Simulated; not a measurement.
# FeNi: pressure against volume

One table from this session's results is given with a row withheld; the runs are named, their logs left out.

Computed with an electronic-structure code (DFT PBE, scalar-relativistic, unless a step's input says otherwise).

## The system as given

Symmetry: P4/mmm, No. 123, tetragonal system. The conventional cell has a = 2.533 Å, b = 2.533 Å, c = 3.582 Å, α = 90.00°, β = 90.00°, γ = 90.00°. Fe (site symmetry 4/mmm) is surrounded by 8 Ni at 2.53 Å and 4 Fe at 2.53 Å. Around Ni (site symmetry 4/mmm) lie 8 Fe at 2.53 Å and 4 Ni at 2.53 Å.

As a file:

```xyz
2
Lattice="2.5330 0.0000 0.0000 0.0000 2.5330 0.0000 0.0000 0.0000 3.5820" Properties=species:S:1:pos:R:3 pbc="T T T"
Fe    0.0000    0.0000    0.0000
Ni    1.2665    1.2665    1.7910
```

The structure is an experimental refinement, used without relaxation.

Atoms are numbered in the order of the input: Fe1, Ni2.

Set-up of the first run:

Contents of input.yaml:

```yaml
crystal:
  lattice:
    - [2.4900595011, 0.0, 0.0]
    - [0.0, 2.4900595011, 0.0]
    - [0.0, 0.0, 3.5212764047]
  atoms:
    - { symbol: Fe, position: [0.0, 0.0, 0.0], spin: 3.0 }
    - { symbol: Ni, position: [0.5, 0.5, 0.5], spin: 1.5 }
magnetization:
  spin_polarized: true
kpoints:
  mp_grid: { grid: [16, 16, 11] }
scf:
  occupations: { method: fermi_dirac, width: 0.05 }
hamiltonian:
  xc: pbe
  pseudopotentials: { kind: all_electron, lapw: { basis_error: 0.001 } }
output:
  forces: true
  stress: true
  eigenvalues: true
```

Among the steps run: Volume × 0.95, LAPW; Volume × 0.95, PAW; Volume × 0.95, crystal datasets; Volume × 0.975, LAPW; Volume × 0.975, PAW; Volume × 1.025, LAPW; Volume × 1.025, PAW; Volume × 1.05, LAPW; Volume × 1.05, PAW; Volume × 1.05, crystal datasets.

One table of the session follows, with a row left open; its other results are not shown here.

It belongs to the step «The equation of state». 

| method | volume (Å³/atom) | moment Fe1 (μB) | moment Ni2 (μB) |
| --- | --- | --- | --- |
| LAPW | 10.917 | 2.62 | 0.65 |
| LAPW | 11.204 | ? | ? |
| LAPW | 11.491 | 2.71 | 0.66 |
| LAPW | 11.778 | 2.75 | 0.66 |
| LAPW | 12.066 | 2.78 | 0.66 |
| PAW | 10.917 | 2.60 | 0.68 |
| PAW | 11.204 | 2.65 | 0.69 |
| PAW | 11.491 | 2.69 | 0.69 |
| PAW | 11.778 | 2.73 | 0.69 |
| PAW | 12.066 | 2.76 | 0.70 |
| crystal datasets | 10.917 | 2.60 | 0.68 |
| crystal datasets | 11.491 | 2.69 | 0.69 |
| crystal datasets | 12.066 | 2.77 | 0.70 |

**Question.** Estimate the row for LAPW, 11.204.

The run gave: moment Fe1 (μB): 2.67; moment Ni2 (μB): 0.65. In the column «moment Fe1 (μB)» it lies between PAW, 11.204 (2.65) and PAW, 11.491 (2.69).

To keep in mind: Other magnetic orders may lie lower; this is the state that the run reached. Warnings in the runs' records: crystal datasets made.

Run times: 13 timed runs behind this (inputs of 2 atoms) needed 27 s to 2.7 min of wall time each (median 1.8 min), on one thread (processor not recorded). The program was a development build.
